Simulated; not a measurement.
The system is CaNi2.

```
Ni Ca
1.0
     0.00000    3.56266    3.56266
     3.56266    0.00000    3.56266
     3.56266    3.56266    0.00000
Ni Ca
4 2
Direct
  0.12500 0.12500 0.62500
  0.12500 0.62500 0.12500
  0.62500 0.12500 0.12500
  0.12500 0.12500 0.12500
  0.75000 0.75000 0.75000
  0.50000 0.50000 0.50000
```

The cell is a database's computed one.

Base run:

```yaml
Program: an electronic-structure code
Functional: r2SCAN
Potentials_or_basis: built-in PAW
Cutoff: 500 eV
Density_cutoff: 2000 eV
k_mesh: 7 × 7 × 7
Occupations: fermi-dirac, width 0.05 eV
Spin: collinear spin, ferromagnetic start
Starting_moments: "[1.0, 1.0, 1.0, 1.0, 0.0, 0.0] μB"
```

Its results: band gap on the k mesh none (metal or under the smearing width); net moment 0.74 μB per cell; site moments Ni +0.24; Ca -0.03 μB.

Task: The run is repeated on the same cell with these changes: functional from r2SCAN to r2SCANh; k mesh from 7 × 7 × 7 to 4 × 4 × 4. What comes out?

Result: Band gap on the k mesh none (metal or under the smearing width); net moment 1.47 μB per cell; site moments Ni +0.49; Ca -0.06 μB.

Several settings changed at once, so the effect can't be laid on one alone.

Caveats: some runs use coarse meshes; the magnetic or orbital state may not be the lowest.

Not every run made on this cell is shown here.

Wall-clock times with 6 atoms in the input: r2SCAN band structure, 2.5 min on 2 threads of Intel Xeon at 2.5 GHz (Skylake/Cascade Lake); r2SCANh single point, 5.9 min on 2 threads of Arm Neoverse V2. This isn't a like-for-like benchmark. The hosts were shared with other jobs. The program was a development build.
